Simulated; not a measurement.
**Lattice vibrations of ZnSe at Γ at 30 GPa**

The calculation used DFT PBEsol, scalar-relativistic, plane waves, PAW. Cutoff 420 eV, 10×10×10 k-points (Γ-centred), fixed occupations. No spin polarisation. Phonons by linear response, acoustic sum rule imposed.

The cell, relaxed at 30 GPa:
```xyz
2
Lattice="0.0000 2.5855 2.5855 2.5855 0.0000 2.5855 2.5855 2.5855 0.0000" Properties=species:S:1:pos:R:3 pbc="T T T"
Zn    0.0000    0.0000    0.0000
Se    3.8782    3.8782    3.8782
```

The real crystal has changed phase below this pressure. The run warned that the force constants aren't converged on this k mesh, so the frequencies and all that is formed from them are rough.

Optical modes at Γ (transverse, no macroscopic field); i marks an imaginary frequency:
| frequency (meV) | degeneracy | IR intensity of the level ((D/Å)²/amu) |
| --- | --- | --- |
| 38.8 | 3 | 4.95 |

All 3 optical modes at Γ are real: no displacement of atoms at fixed cell lowers the energy to second order. Strains and modes at other wave vectors aren't tested by this run.

```
Electronic dielectric constant ε∞ (principal values) : 7.23
Static dielectric constant ε0 (principal values)     : 8.3
Refractive index √ε∞, mean                           : 2.69
Kohn–Sham gap on the mesh                            : 2.08 eV
Cost                                                 : 110 s on 1 thread of Intel(R) Xeon(R) Platinum 8259CL CPU @ 2.50GHz (Skylake/Cascade Lake), on a shared host, peak memory 0.87 GiB
```

Born effective charges (e):
| atom | Z*xx | Z*yy | Z*zz | mean |
| --- | --- | --- | --- | --- |
| Zn (atom 1) | 1.60 | 1.60 | 1.60 | 1.60 |
| Se (atom 2) | -1.60 | -1.60 | -1.60 | -1.60 |